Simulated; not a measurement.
# ZrO2 (P2_1/c): further runs, part 2 of 2

**4. Single point, PBE**

Contents of input.yaml:

```yaml
crystal:
  lattice:
    - [5.1487, 0.0, 0.0]
    - [0.0, 5.2023, 0.0]
    - [-0.8477618041, 0.0, 5.2551587544]
  atoms:
    - { symbol: Zr, position: [0.2762, 0.4603, 0.709] }
    - { symbol: Zr, position: [0.7238, 0.9603, 0.791] }
    - { symbol: Zr, position: [0.7238, 0.5397, 0.291] }
    - { symbol: Zr, position: [0.2762, 0.0397, 0.209] }
    - { symbol: O, position: [0.0694, 0.1685, 0.8463] }
    - { symbol: O, position: [0.9306, 0.6685, 0.6537] }
    - { symbol: O, position: [0.9306, 0.8315, 0.1537] }
    - { symbol: O, position: [0.0694, 0.3315, 0.3463] }
    - { symbol: O, position: [0.449, 0.7441, 0.9792] }
    - { symbol: O, position: [0.551, 0.2441, 0.5208] }
    - { symbol: O, position: [0.551, 0.2559, 0.0208] }
    - { symbol: O, position: [0.449, 0.7559, 0.4792] }
hamiltonian:
  xc: pbe
  pseudopotentials: { kind: paw }
kpoints:
  mp_grid: { grid: [4, 4, 4] }
scf:
  occupations: { method: fermi_dirac, width: 0.05 }
output:
  forces: true
  stress: true
  eigenvalues: true
```

Potentials or basis: built-in PAW.

On the command line:

```
$ dft run input.yaml --threads 4 --pin off --max-ram 11264MiB --backend cpu --events-out ev --progress --plain --runs-dir out
```

Output:

```text
Warning: RAYON_NUM_THREADS=4 ignored (pool sized by the plan → 4); use --threads N
Engine: dft, aarch64-unknown-linux-gnu
Pseudopotentials: kind: paw
Pseudopotential: Zr, paw, valence charge 12, recommended cutoff 420 eV (normal), Zr.paw
Pseudopotential: O, paw, valence charge 6, recommended cutoff 420 eV (normal), O.paw
Functional definition: PBE
  parameter kappa = 0.804
  parameter beta = 0.06672455060314922
  exchange = pbe_x(kappa = kappa, mu = beta*pi^2/3)
  correlation = pbe_c(beta = beta)
Crystal: 12 atoms, lattice volume = 140.760 Å³
Basis set: ecut = 420 eV, 2755 PW (Γ), exchange–correlation on 72×72×72 points (8 copies of the dense FFT grid, shifted against one another)
Bands: 60, of which v1, the nominal top of the filled ones, is band 48 counted from 1 (47 counted from 0)
Symmetry: 4 space group operations
Space group: P21/c (ITA 14), of the structure as read, at distance tolerance 5.2e-5 Å
k-points: 30 of 64
Non-local potential: Zr, projectors of the file, l = 0: 3, l = 1: 2, l = 2: 2, l = 3: 2
Non-local potential: O, projectors of the file, l = 0: 2, l = 1: 2, l = 2: 1
PAW form: soft (Blöchl's): semilocal exchange-correlation on the pseudo side does not see the compensation charge
PAW one-centre angular grid: Zr, 590 points (default); XC on 64 Gauss nodes
PAW one-centre angular grid: O, 110 points (default); XC on 64 Gauss nodes
[... 23 lines left out ...]
  E_local      = -5081.025949  (includes V_loc(G=0)·N_el)
  E_nonlocal   = 685.718308
  E_hartree    = 1706.087438
  E_xc         = -1247.475118
  E_vxc        = -1530.684199  (∫ρ·V_xc dr)
  E_paw        = -13076.003050  (= ΣΔE_a)
  E_vpaw       = -600.546575  (= ΣTr[D̂ρ^β])
  E_aug_tail   = 0.019943  (compensation charges beyond the density's cutoff)
  E_ewald      = -7035.190292
  E_smearing   = -0.000000  (= −TS)
  E_closure    = -0.000000  (closes the sum)
  Σ components = -21296.075945   (vs F -21296.075945, Δ=0.00e0)
--- Forces (eV/Å), atoms counted from 1 ---
  atom   1  Zr     0.00152759    -0.11113925     0.08362325
  atom   2  Zr    -0.00152759    -0.11113925    -0.08362325
  atom   3  Zr    -0.00152759     0.11113925    -0.08362325
  atom   4  Zr     0.00152759     0.11113925     0.08362325
  atom   5  O     -0.04976550     0.01128436    -0.07628241
  atom   6  O      0.04976550     0.01128436     0.07628241
  atom   7  O      0.04976550    -0.01128436     0.07628241
  atom   8  O     -0.04976550    -0.01128436    -0.07628241
  atom   9  O     -0.03205330    -0.11193577    -0.03163600
  atom  10  O      0.03205330    -0.11193577     0.03163600
  atom  11  O      0.03205330     0.11193577     0.03163600
  atom  12  O     -0.03205330     0.11193577    -0.03163600
  max |Σ_I F_I| component: 6.94e-18 eV/Å
--- Stress (GPa, compression-positive) ---
        4.790491       0.000000      -0.342317
        0.000000       5.277684       0.000000
       -0.342318       0.000000       4.679220
  P = ⅓ Tr σ = 4.9158 GPa (49.158 kbar)
--- Band table (eV; the first three rows and the last of 30) ---
  k-point 0: bands = ["-37.0017", "-36.9397", "-36.9315", "-36.9314", "-15.6521", "-15.5924", "-15.5844", "-15.2419", "-15.1592", "-15.1026", "-15.0443", "-15.0121", "-14.9747", "-14.9405", "-14.8989", "-14.8223", "-7.0898", "-6.1141", "-5.9508", "-5.8598", "-5.2915", "-5.2137", "-5.0010", "-4.8968", "5.5040", "5.5081", "5.9612", "6.1084", "6.1112", "6.4594", "7.3044", "7.4624", "7.7361", "7.9304", "7.9832", "8.0421", "8.6405", "8.6847", "8.7334", "8.7794", "8.8887", "9.3322", "9.4251", "9.7111", "9.9315", "10.0267", "10.3111", "10.5255", "14.5626", "14.9054", "15.1821", "15.4521", "15.5349", "15.9326", "16.0276", "16.3364", "16.3863"]
  k-point 1: bands = ["-36.9924", "-36.9481", "-36.9322", "-36.9316", "-15.5947", "-15.5384", "-15.4960", "-15.3009", "-15.2473", "-15.0556", "-15.0542", "-15.0340", "-14.9841", "-14.9417", "-14.9125", "-14.9069", "-6.8488", "-6.0435", "-5.9240", "-5.8535", "-5.3641", "-5.2942", "-5.1284", "-4.9672", "5.6517", "5.7982", "6.0832", "6.2553", "6.4909", "6.6791", "7.1066", "7.3681", "7.4401", "7.8505", "7.9543", "8.1338", "8.2818", "8.4886", "8.6015", "8.8237", "9.0370", "9.1260", "9.3365", "9.5992", "9.8951", "9.9601", "10.1421", "10.2911", "14.6313", "14.9297", "14.9493", "15.3624", "15.8433", "15.9411", "16.2900", "16.3360", "16.5534"]
  k-point 2: bands = ["-36.9701", "-36.9701", "-36.9321", "-36.9321", "-15.4448", "-15.4448", "-15.4193", "-15.4193", "-15.2477", "-15.2477", "-15.0156", "-15.0156", "-14.9917", "-14.9917", "-14.9341", "-14.9341", "-6.2873", "-6.2873", "-5.9130", "-5.9130", "-5.3338", "-5.3338", "-5.1808", "-5.1808", "6.0151", "6.0151", "6.4560", "6.4560", "6.7792", "6.7792", "7.1138", "7.1138", "7.4763", "7.4763", "7.7585", "7.7585", "8.1998", "8.1998", "8.7032", "8.7032", "9.0298", "9.0298", "9.4945", "9.4945", "9.7728", "9.7728", "10.0672", "10.0672", "14.7873", "14.7873", "15.0696", "15.0696", "15.9890", "15.9890", "16.4748", "16.4748", "16.5804"]
  k-point 29: bands = ["-36.9589", "-36.9589", "-36.9431", "-36.9431", "-15.6117", "-15.6117", "-15.5619", "-15.5619", "-15.0399", "-15.0399", "-14.9720", "-14.9720", "-14.9591", "-14.9591", "-14.8840", "-14.8840", "-6.4000", "-6.4000", "-6.1560", "-6.1560", "-5.1232", "-5.1232", "-5.0188", "-5.0188", "6.2433", "6.2433", "6.5317", "6.5317", "6.7054", "6.7054", "7.0702", "7.0702", "7.8240", "7.8240", "7.9213", "7.9213", "8.3015", "8.3015", "8.4194", "8.4194", "9.0422", "9.0422", "9.3233", "9.3233", "9.5253", "9.5253", "9.8333", "9.8333", "14.6278", "14.6278", "15.1556", "15.1556", "15.5659", "15.5659", "15.8563", "15.8563", "16.6819"]
```

Run time: 3 s. Hardware: 4 threads of Arm Neoverse V2, shared host; peak memory 0.6 GiB.

Results:

| Quantity | Value |
| --- | --- |
| Free energy | -21296.0759 eV |
| Pressure | 4.9 GPa |
| Largest force | 0.139 eV/Å |
| Band gap on the k mesh | 3.67 eV, indirect (least direct gap 3.74 eV) |

Forces in eV/Å, atoms in the order of the input:
```
Zr   0.002 -0.111  0.084
Zr  -0.002 -0.111 -0.084
Zr  -0.002  0.111 -0.084
Zr   0.002  0.111  0.084
O   -0.050  0.011 -0.076
O    0.050  0.011  0.076
O    0.050 -0.011  0.076
O   -0.050 -0.011 -0.076
O   -0.032 -0.112 -0.032
O    0.032 -0.112  0.032
O    0.032  0.112  0.032
O   -0.032  0.112 -0.032
```

Stress tensor (GPa, compression positive):
```
 4.79  0.00 -0.34
 0.00  5.28  0.00
-0.34  0.00  4.68
```

Levels at points of the mesh, in eV from the valence-band top:
| k point | band 46 | band 47 | band 48 | band 49 | band 50 | band 51 |
| --- | --- | --- | --- | --- | --- | --- |
| (0.00, 0.00, 0.00) | -0.50 | -0.21 | 0.00 | 4.04 | 4.38 | 4.66 |
| (0.00, 0.00, -0.50) | -0.75 | -0.46 | -0.46 | 4.26 | 4.26 | 4.54 |
| (0.00, -0.50, 0.00) | -0.82 | -0.43 | -0.43 | 4.52 | 4.52 | 4.90 |
| (0.00, -0.50, -0.50) | -0.88 | -0.64 | -0.64 | 4.37 | 4.37 | 4.52 |
| (-0.50, 0.00, 0.00) | -0.55 | -0.41 | -0.07 | 3.67 | 4.54 | 4.58 |
| (-0.50, 0.00, -0.50) | -0.93 | -0.47 | -0.47 | 3.86 | 3.86 | 4.90 |
| (-0.50, -0.50, 0.00) | -0.93 | -0.56 | -0.56 | 4.30 | 4.30 | 4.63 |
| (-0.50, -0.50, -0.50) | -1.00 | -0.69 | -0.69 | 4.10 | 4.10 | 4.63 |

Caveat: the pressure holds a Pulay correction of +0.7 GPa for the finite cutoff.

**5. Single point, PBE (strained by -1 %)**

input.yaml: that of step 4 with these lines changed.

```diff
@@ -2,5 +2,5 @@
   lattice:
-    - [5.1487, 0.0, 0.0]
-    - [0.0, 5.2023, 0.0]
-    - [-0.8477618041, 0.0, 5.2551587544]
+    - [5.1487, -0.0257435, 0.0]
+    - [-0.0260115, 5.2023, 0.0]
+    - [-0.8477618041, 0.004238809, 5.2551587544]
   atoms:
```

On the command line:

```
$ dft run input.yaml --threads 4 --pin off --max-ram 11264MiB --backend cpu --events-out ev --progress --plain --runs-dir out
```

It took 4.3 s on 4 threads of Arm Neoverse V2, shared host; peak memory 0.62 GiB.

The run converged. Its results:

| Property | Result |
| --- | --- |
| Free energy | -21296.0689 eV |
| Pressure | 4.9 GPa |
| Largest force | 0.238 eV/Å |
| Band gap on the k mesh | 3.67 eV, indirect (least direct gap 3.74 eV) |

Forces in eV/Å, atoms in the order of the input:
```
Zr  -0.025 -0.071 -0.016
Zr  -0.033 -0.149 -0.183
Zr   0.025  0.071  0.016
Zr   0.033  0.149  0.183
O   -0.048 -0.002 -0.034
O    0.051  0.024  0.115
O    0.048  0.002  0.034
O   -0.051 -0.024 -0.115
O   -0.081 -0.113  0.012
O   -0.018 -0.113  0.075
O    0.081  0.113 -0.012
O    0.018  0.113 -0.075
```

Stress tensor (GPa, compression positive):
```
 4.83  1.62 -0.34
 1.62  5.32 -0.19
-0.34 -0.19  4.69
```

Levels at points of the mesh, in eV from the valence-band top:
| k point | band 46 | band 47 | band 48 | band 49 | band 50 | band 51 |
| --- | --- | --- | --- | --- | --- | --- |
| (0.00, 0.00, 0.00) | -0.50 | -0.21 | 0.00 | 4.04 | 4.38 | 4.66 |
| (0.00, 0.00, -0.50) | -0.74 | -0.48 | -0.43 | 4.24 | 4.28 | 4.53 |
| (0.00, -0.50, 0.00) | -0.81 | -0.45 | -0.40 | 4.51 | 4.53 | 4.90 |
| (0.00, -0.50, -0.50) | -0.85 | -0.67 | -0.62 | 4.34 | 4.40 | 4.50 |
| (-0.50, 0.00, 0.00) | -0.55 | -0.41 | -0.07 | 3.67 | 4.54 | 4.58 |
| (-0.50, 0.00, -0.50) | -0.93 | -0.48 | -0.47 | 3.85 | 3.88 | 4.88 |
| (-0.50, -0.50, 0.00) | -0.92 | -0.57 | -0.55 | 4.28 | 4.32 | 4.62 |
| (-0.50, -0.50, -0.50) | -0.99 | -0.71 | -0.68 | 4.08 | 4.12 | 4.62 |

Caveat: the pressure holds a Pulay correction of +0.7 GPa for the finite cutoff.

**6. Summary**

| task | level | cell | target pressure (GPa) | gap on the mesh (eV) | pressure (GPa) | largest force (eV/Å) |
| --- | --- | --- | --- | --- | --- | --- |
| single point | PBE | strained by +2 % | - | 3.67 | 5.0 | 0.34 |
| relaxation of cell and atoms | LDA | relaxed to 30 GPa | 30 | 3.04 | 30.0 | - |
| single point | PBE | as given | - | 3.67 | 4.9 | 0.14 |
| single point | PBE | strained by -1 % | - | 3.67 | 4.9 | 0.24 |

Alike in all rows: potentials or basis built-in PAW; no spin polarisation; k mesh 4 × 4 × 4; cutoff (eV) 420; smearing fermi-dirac 0.05 eV.

Caveats: the volume moved by over 15 % (some runs); the plane-wave basis is chosen anew once the cell has moved, so the energies of steps on either side of that aren't comparable (some runs); the PAW data sets come from PBE, with cores solved anew for the run's functional, which leaves a small shift of forces and pressure (some runs).

Absolute energies hang on the potentials; compare differences alone.

**7. Comparison with measurements**

Step 4. Against the measured direct gap of ZrO2, 5.83 eV (direct; quoted in “The Role of Oxygen Vacancies in Phase Transition and the Optical Absorption Properties within Nanocrystalline ZrO2”, 2024, pmc:11173411), the calculated 3.74 eV is off by -2.09 eV. Spin-orbit coupling on Zr is left out. The value is that of PBE on a finite k mesh, which can miss the band edges, without temperature or zero-point motion. Semilocal functionals fall short of measured gaps as a rule.
